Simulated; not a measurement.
# TaS2 (P-3m1): a series of runs, part 2 of 2

## (3) Phonons, PBEsol

Input file input.yaml:

```yaml
crystal:
  lattice:
    - [3.35, 0.0, 0.0]
    - [-1.675, 2.9011851027, 0.0]
    - [0.0, 0.0, 5.86]
  atoms:
    - { symbol: Ta, position: [0.0, 0.0, 0.0] }
    - { symbol: S, position: [0.6666666667, 0.3333333333, 0.75] }
    - { symbol: S, position: [0.3333333333, 0.6666666667, 0.25] }
kpoints:
  mp_grid: { grid: [9, 9, 5] }
scf:
  occupations: { method: fermi_dirac, width: 0.05 }
hamiltonian:
  xc: pbesol
  pseudopotentials: { kind: all_electron, datasets: crystal }
output: {}
phonons:
  method: fd
  supercell: [1, 1, 1]
```

Potentials or basis: all-electron PAW datasets made for the crystal.

The run is started by

```bash
dft run input.yaml --threads 2 --pin off --max-ram 6144MiB --backend cpu --events-out ev --progress --plain --runs-dir out
```

Output:

```text
Warning: RAYON_NUM_THREADS=2 ignored (pool sized by the plan → 2); use --threads N
hamiltonian.pseudopotentials.datasets: crystal makes datasets for this crystal and solves the spheres of its atoms anew in each pass: cutoff 420.0 eV, the density's 1680.0 eV; for an error of 0.50 meV an atom under PBE, 1.5 meV for the cell; an energy difference from a run of another recipe may be off by several times the error for the cell, under r2SCAN by more, where some 0.1 meV an atom stays at smaller errors; S in spheres of 1.048 Å, 6 of its electrons in bands; Ta in spheres of 1.376 Å, 27 of its electrons in bands
band count auto-derived: 26 (N_el = 39.0; filled up to band 20; 24 by the electrons, moments and atoms)
Engine: dft, aarch64-unknown-linux-gnu
Pseudopotentials: kind: all_electron
Pseudopotential: Ta, paw, valence charge 27, recommended cutoff 420 eV (normal), crystal/all_electron/pbesol/scalar/gaussian/Ta, Koelling and Harmon's equation, gaussian nucleus
Pseudopotential: S, paw, valence charge 6, recommended cutoff 420 eV (normal), crystal/all_electron/pbesol/scalar/gaussian/S, Koelling and Harmon's equation, gaussian nucleus
Functional definition: PBEsol
  exchange = pbesol_x
  correlation = pbesol_c
Crystal: 3 atoms, lattice volume = 56.953 Å³
Basis set: ecut = 420 eV, 1135 PW (Γ), exchange–correlation on 48×48×80 points (8 copies of the dense FFT grid, shifted against one another)
Bands: 26, of which v1, the nominal top of the filled ones, is band 20 counted from 1 (19 counted from 0)
Symmetry: 12 space group operations
k-points: 50 of 405
Non-local potential: Ta, projectors of the file, l = 0: 2, l = 1: 2, l = 2: 1, l = 3: 2
Non-local potential: S, projectors of the file, l = 0: 1, l = 1: 1, l = 2: 2
PAW form: soft (Blöchl's): semilocal exchange-correlation on the pseudo side does not see the compensation charge
PAW one-centre angular grid: Ta, 590 points (default); XC on its mesh's 1823 points in the sphere
PAW one-centre angular grid: S, 110 points (default); XC on its mesh's 1899 points in the sphere
Initial density: superposition of atomic densities (neutral atoms: chi_scale 0, normalization atom)
Initial wavefunctions: pseudopotential atomic-orbital guess
Functional: x = pbesol(κ = 0.804, μ = 0.12345679012345678), c = pbesol(β = 0.046)
iter 1 solved again at ethr=1.42e-2 eV; its pass at ethr=1.00e-1 eV (dr2=5.52e0 eV) is discarded
SCF iter   1: F=—  HF=-446139.087725 eV  |F-HF|=—  |Δ(HF+E_count)|=         —  Δρ=7.40e-2  dr2=5.15e0  ethr=1.42e-2  ⟨swp⟩=2.2  Hψ=6883  notcnv=0
preconditioner: auto → LDOS  [insulator: Δε(μ)=0.136 eV  Ē_g=16.298 eV  σ=0.050 eV  W_gap=0.59  n_scr=22 (ndim 8)  ℏωp=27.4 eV  f_vac=0.017  D(μ)=0.81/eV (n_scr^D=2)  ε∞_Penn≈3.8  β→1.0]
SCF iter   2: F=—  HF=-446138.094598 eV  |F-HF|=—  |Δ(HF+E_count)|=   9.93e-1  Δρ=5.00e-2  dr2=1.72e0  ethr=1.32e-2  ⟨swp⟩=3.5  Hψ=3425  notcnv=0  defer=4
iter 3 solved again at ethr=2.37e-4 eV; its pass at ethr=4.40e-3 eV (dr2=9.23e-2 eV) is discarded
SCF iter   3: F=—  HF=-446137.663138 eV  |F-HF|=—  |Δ(HF+E_count)|=   4.31e-1  Δρ=1.04e-2  dr2=9.48e-2  ethr=2.37e-4  ⟨swp⟩=2.2  Hψ=6596  notcnv=0  defer=5
SCF iter   4: F=—  HF=-446137.634827 eV  |F-HF|=—  |Δ(HF+E_count)|=   2.83e-2  Δρ=3.05e-3  dr2=4.65e-3  ethr=2.37e-4  ⟨swp⟩=3.1  Hψ=2890  notcnv=0  defer=5
SCF iter   5: F=—  HF=-446137.634752 eV  |F-HF|=—  |Δ(HF+E_count)|=   7.52e-5  Δρ=1.15e-3  dr2=5.89e-4  ethr=1.19e-5  ⟨swp⟩=3.1  Hψ=2473  notcnv=0  defer=3
SCF iter   6: F=—  HF=-446137.634802 eV  |F-HF|=—  |Δ(HF+E_count)|=   5.06e-5  Δρ=4.18e-4  dr2=8.48e-5  ethr=1.51e-6  ⟨swp⟩=2.8  Hψ=3044  notcnv=0  defer=2
SCF iter   7: F=—  HF=-446137.634808 eV  |F-HF|=—  |Δ(HF+E_count)|=   5.18e-6  Δρ=3.92e-5  dr2=5.35e-7  ethr=2.17e-7  ⟨swp⟩=3.0  Hψ=2541  notcnv=0
SCF iter   8: F=—  HF=-446137.634801 eV  |F-HF|=—  |Δ(HF+E_count)|=   6.60e-6  Δρ=1.02e-5  dr2=2.10e-8  ethr=1.37e-9  ⟨swp⟩=3.5  Hψ=3674  notcnv=0
SCF iter   9: F=—  HF=-446137.634801 eV  |F-HF|=—  |Δ(HF+E_count)|=   1.85e-8  Δρ=2.15e-6  dr2=1.41e-9  ethr=5.38e-11  ⟨swp⟩=3.0  Hψ=3252  notcnv=0
SCF iter  10: F=—  HF=-446137.634801 eV  |F-HF|=—  |Δ(HF+E_count)|=  5.82e-10  Δρ=4.37e-7  dr2=1.92e-10  ethr=3.62e-12  ⟨swp⟩=3.0  Hψ=2816  notcnv=0
[... 36 lines left out ...]
SCF iter   2: F=—  HF=-446137.633344 eV  |F-HF|=—  |Δ(HF+E_count)|=   8.98e-6  Δρ=2.31e-6  dr2=2.63e-9  ethr=1.17e-11  ⟨swp⟩=4.0  Hψ=7356  notcnv=0
SCF iter   3: F=—  HF=-446137.633344 eV  |F-HF|=—  |Δ(HF+E_count)|=   1.11e-9  Δρ=9.23e-7  dr2=3.05e-10  ethr=6.75e-12  ⟨swp⟩=2.8  Hψ=5384  notcnv=0
SCF iter   4: F=—  HF=-446137.633344 eV  |F-HF|=—  |Δ(HF+E_count)|=  5.82e-10  Δρ=4.86e-7  dr2=9.94e-11  ethr=1.00e-12  ⟨swp⟩=2.0  Hψ=5277  notcnv=0
SCF iter   5: F=—  HF=-446137.633344 eV  |F-HF|=—  |Δ(HF+E_count)|=    0.00e0  Δρ=4.63e-8  dr2=1.05e-12  ethr=1.00e-12  ⟨swp⟩=2.5  Hψ=5326  notcnv=0
SCF iter   6: F=-446137.633344 eV  HF=-446137.633344 eV  |F-HF|=4.07e-10  |Δ(HF+E_count)|=   6.19e-8  Δρ=9.71e-7  dr2=2.56e-11  ethr=1.00e-12  ⟨swp⟩=3.0  Hψ=5874  notcnv=0
SCF 4 converged in 6 iterations: F = -446137.633344 eV  dr2 = 2.56e-11
  Residual-converged pass: ⟨swp⟩=3.1  Hψ=5565  notcnv=0  max |occ|·‖R‖ = 1.6e-7 eV (tolerance 1.7e-7 eV)  dr2=2.57e-11  dr2_onsite=9.28e-12  max |Δocc| = 2.9e-12
SCF converged after 12 iterations
Free energy (F): -446137.634801 eV
Harris-Foulkes:  -446137.634801 eV  (|F-HF|=5.82e-11)
Internal energy: -446137.619650 eV  (E = F + TS)
E sigma→0 (E₀):  -446137.627226 eV
Entropy (-TS):   -0.015151 eV (-5.050 meV/atom)
Past the cutoff: the bands carry plane waves up to 1.75 times it, of which those up to 1.5 times it add -0.000287 eV an atom, each by itself; the spheres take 0.000228 eV an atom off the energy for waves past 1.75 times it
By the cutoff:   a pressure is off by up to 0.006 GPa (1.2 times the spheres' own share and the shells' term, over an atom's volume, and 0.004 GPa: a bound that held against runs at twice the plane waves)
Past the cutoffs: a stress includes 0.0013 GPa for waves and charges beyond them, in addition to the slope of what the spheres take
In the spheres:  the bands' charges fall short by 1.6e-6 e at most (sound up to 1e-3)
Fermi energy:    13.109424 eV
--- Per-component energies (eV) ---
  E_band       = -227.112970
  E_kinetic    = 483.026271
  E_local      = -7509.590447  (includes V_loc(G=0)·N_el)
  E_nonlocal   = -2713.793701
  E_hartree    = 3679.084775
  E_xc         = -229.665047
  E_vxc        = -297.529186  (∫ρ·V_xc dr)
  E_paw        = -454654.390886  (= ΣΔE_a)
  E_vpaw       = -16660.316352  (= ΣTr[D̂ρ^β])
  E_ewald      = -4305.211506
  E_smearing   = -0.015151  (= −TS)
  E_closure    = 19112.920890  (closes the sum)
  Σ components = -446137.634801   (vs F -446137.634801, Δ=5.82e-11)
  The terms above E_closure are by the made datasets' own strengths, without shells solved beside the bands.
--- Forces (eV/Å), atoms counted from 1 ---
  atom   1  Ta     0.00000000    -0.00000000     0.00000000
  atom   2  S     -0.00000000    -0.00000000    -0.98814116
  atom   3  S      0.00000000     0.00000000     0.98814116
  max |Σ_I F_I| component: 1.16e-18 eV/Å
--- Band table (eV; the first three rows and the last of 50) ---
  k-point 0: bands = ["-55.5355", "-22.0551", "-22.0141", "-22.0141", "-7.3983", "-7.3650", "-7.3515", "-7.3515", "-7.3406", "-7.3295", "-7.3295", "-2.0119", "0.1069", "6.1141", "8.8656", "8.8656", "11.8201", "12.3697", "12.3697", "13.1311", "13.1311", "13.3706", "17.2209", "17.2209", "18.2202", "18.5621"]
  k-point 1: bands = ["-55.5355", "-22.0552", "-22.0141", "-22.0141", "-7.3983", "-7.3650", "-7.3515", "-7.3515", "-7.3406", "-7.3295", "-7.3295", "-1.9328", "-0.0589", "6.4619", "8.8753", "8.8753", "10.9647", "12.3204", "12.3204", "13.1210", "13.1210", "13.8866", "17.3615", "17.3615", "18.2256", "19.0887"]
  k-point 2: bands = ["-55.5355", "-22.0553", "-22.0141", "-22.0141", "-7.3984", "-7.3650", "-7.3515", "-7.3515", "-7.3406", "-7.3295", "-7.3295", "-1.7750", "-0.3462", "7.2043", "8.8914", "8.8914", "9.7858", "12.2436", "12.2436", "13.1041", "13.1041", "14.3076", "17.6033", "17.6033", "18.4372", "19.9514"]
  k-point 49: bands = ["-55.5205", "-22.2271", "-22.2271", "-21.9867", "-7.3857", "-7.3747", "-7.3501", "-7.3501", "-7.3354", "-7.3354", "-7.3298", "0.2021", "0.2021", "7.5270", "7.5270", "7.5969", "9.3972", "9.5719", "9.5719", "14.3400", "14.6231", "14.6231", "18.1130", "18.1130", "20.1607", "21.4856"]
--- Phonons: 3 displaced members + reference (amplitude 0.0025 Å, Σ member SCF iterations 20) ---
  symmetry images taken by strict's conditions (phonons.symmetry_images: auto; settled by no image being taken that strict refuses)
  ASR residual: 3.765e-2 → 0.000e0 eV/Å²; symmetrization residual: 2.505e-4 eV/Å²
  largest component of a force at the reference: 9.9e-1 eV/Å
  ASR residual per site (eV/Å²): 3.76e-2 7.14e-4 7.14e-4
  Γ frequencies (cm⁻¹): 0.00 0.00 0.00 248.34 248.34 282.26 282.26 377.72 379.63
  density of states and harmonic sums: on the 21×21×11 q-mesh, interpolated from the force constants of a 1×1×1 supercell (no non-analytic term)
  largest difference from the sums on the solved wave vectors: F 4.90e-1 eV, S 7.49e-4 and C_V 2.58e-4 eV/K
  zero-point energy: 0.130271 eV/cell   skipped modes (ω ≤ 0): 3   left out of the sums: 6.87e-5 of the cell's modes: C_V's classical limit lies that fraction below 3 k_B per atom; for a crystal, a wire or a layer, F and S can be off by more, and a phonons.interpolated_qmesh denser along its periods is the remedy for the sampling
```

Wall time 2.2 min (2 threads of Arm Neoverse V1, shared host); peak memory 1.3 GiB.

Results:

```yaml
Free_energy: -446137.6348 eV
Largest_force: 0.988 eV/Å
Band_gap_on_the_k_mesh: none (metal or under the smearing width)
Highest_phonon_frequency_at_Γ: 380 cm⁻¹
```

Forces in eV/Å, atoms in the order of the input:
```
Ta   0.000  0.000  0.000
S    0.000  0.000 -0.988
S    0.000  0.000  0.988
```

Levels at points of the mesh, in eV from the Fermi level:
```
           k point  band 18  band 19  band 20  band 21  band 22  band 23
(0.00, 0.00, 0.00)    -0.74    -0.74     0.02     0.02     0.26     4.11
```

Phonon frequencies in cm⁻¹ (negative: imaginary):
```csv
q point,frequencies
"(0.000, 0.000, 0.000)",0 0 0 248 248 282 282 378 380
```

Caveat: a metal's response needs a denser mesh; this functional lacks dispersion, which binds the layers, so the pressure and a relaxed spacing across them are unreliable. The run has no spin-orbit coupling, so splittings on Ta are missing.

## (4) Elastic constants, PBE

Edit input.yaml of step 3 so:

```diff
@@ -10,3 +10,3 @@
 kpoints:
-  mp_grid: { grid: [9, 9, 5] }
+  mp_grid: { grid: [7, 7, 4] }
 scf:
@@ -14,7 +14,9 @@
 hamiltonian:
-  xc: pbesol
-  pseudopotentials: { kind: all_electron, datasets: crystal }
-output: {}
-phonons:
-  method: fd
-  supercell: [1, 1, 1]
+  xc: pbe
+  pseudopotentials: { kind: all_electron, lapw: { basis_error: 0.002 } }
+output:
+  forces: true
+  stress: true
+elastic:
+  mode: relaxed_ion
+  stencil: two_point
```

Potentials or basis: all-electron LAPW, scalar-relativistic.

The run is started by

```bash
dft run input.yaml --threads 2 --pin off --max-ram 6144MiB --backend cpu --events-out ev --progress --plain --runs-dir out
```

Run time: 5.8 min. Hardware: 2 threads of Arm Neoverse V1, shared host; peak memory 0.55 GiB.

Results (log left out):

```
Free energy            : -446297.5078 eV
Pressure               : 2.4 GPa
Band gap on the k mesh : none (metal or under the smearing width)
Voigt bulk modulus     : 56 GPa
```

Stress tensor (GPa, compression positive):
```
2.18 0.00 0.00
0.00 2.18 0.00
0.00 0.00 2.81
```

Levels at points of the mesh, in eV from the Fermi level:
```csv
k point,band 33,band 34,band 35,band 36,band 37,band 38
"(0.00, 0.00, 0.00)",-1.21,-0.66,-0.66,0.00,0.16,0.16
"(0.00, 0.00, -0.50)",-3.73,-0.85,-0.85,0.13,0.13,1.04
```

Elastic tensor in Voigt notation (GPa, in the Cartesian axes of the cell as first typed):
```
159  34  14  -6   0   0
 34 159  14   6   0   0
 15  15  58   0   0   0
 -6   6   0  17   0   0
  0   0   0   0  17  -6
  0   0   0   0  -6  63
```

Caveat: the k mesh is thin for a metal, which can move the energy by tens of meV per atom; a metal's response needs a denser mesh; elastic constants of metals need much finer meshes, so these are rough; this functional lacks dispersion, which binds the layers, so the pressure and a relaxed spacing across them are unreliable. Spin-orbit coupling is left out, which matters for the levels of Ta.

## (5) Summary

```tsv
task	level	potentials or basis	k mesh	cutoff (eV)	basis error allowed	gap on the mesh (eV)	largest force (eV/Å)
phonons	PBE	all-electron LAPW, scalar-relativistic	9 × 9 × 5	280	0.002 eV/atom	none	1.23
phonons	PBEsol	all-electron PAW datasets made for the crystal	9 × 9 × 5	420	-	none	0.99
elastic constants	PBE	all-electron LAPW, scalar-relativistic	7 × 7 × 4	280	0.002 eV/atom	none	-
```

Alike in all rows: no spin polarisation; cell as given; smearing fermi-dirac 0.05 eV.

Caveats: a metal's response needs a denser mesh; this functional lacks dispersion, which binds the layers, so the pressure and a relaxed spacing across them are unreliable; forces of over 1 eV/Å show positions far from the minimum, so gaps and moduli don't describe the material at rest (some runs); the k mesh is thin for a metal, which can move the energy by tens of meV per atom (some runs); elastic constants of metals need much finer meshes, so these are rough (some runs).

Compare energies only between runs with the same functional and basis.
